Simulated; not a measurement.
Two runs on CaTl

The cell is COD entry 9008809, as deposited and not checked against the literature; nothing was relaxed. The listed cell was then made from it by scaling, straining or moving an atom.

First run: DFT, PBE, PAW with the program's default frozen-core files, scalar-relativistic.

Command: `dft run input.yaml --threads 1 --pin off --max-ram 2048MiB --backend cpu --events-out ev --progress --plain --runs-dir out` The run took about 3.4 s on 1 thread of a shared machine.

```yaml
crystal:
  lattice:
    - [3.8724775637, 0.0, 0.0]
    - [0.0, 3.8724775637, 0.0]
    - [0.0, 0.0, 3.8724775637]
  atoms:
    - { symbol: Ca, position: [0.0, 0.0, 0.0] }
    - { symbol: Tl, position: [0.5, 0.5, 0.5] }
kpoints:
  mp_grid: { grid: [10, 10, 10] }
scf:
  occupations: { method: fermi_dirac, width: 0.03 }
hamiltonian:
  xc: pbe
  pseudopotentials: { kind: paw }
output:
  forces: true
  stress: true
  eigenvalues: true
  efg: { contact_densities: true }
```

Result: converged; pressure 0.76 GPa; 6 SCF iterations.

Spin–orbit coupling is left out, though it moves levels of the heavy atoms by tenths of an eV or more.

A second run of a changed input logged this at its end:

```
Error: inconsistent input (magnetization.spin_polarized): false but per-atom `spin:`, `per_species`, `initial_magnetization`, `magnetic_field`, or `spin_locking` is set
```

What was wrong with the input?

A moment without spin polarisation, by this change (others could give a like log):
```diff
@@ -5,5 +5,5 @@
     - [0.0, 0.0, 3.8724775637]
   atoms:
-    - { symbol: Ca, position: [0.0, 0.0, 0.0] }
+    - { symbol: Ca, position: [0.0, 0.0, 0.0], spin: 2.0 }
     - { symbol: Tl, position: [0.5, 0.5, 0.5] }
 kpoints:
@@ -11,4 +11,5 @@
 scf:
   occupations: { method: fermi_dirac, width: 0.03 }
+  max_iter: 100
 hamiltonian:
   xc: pbe
```
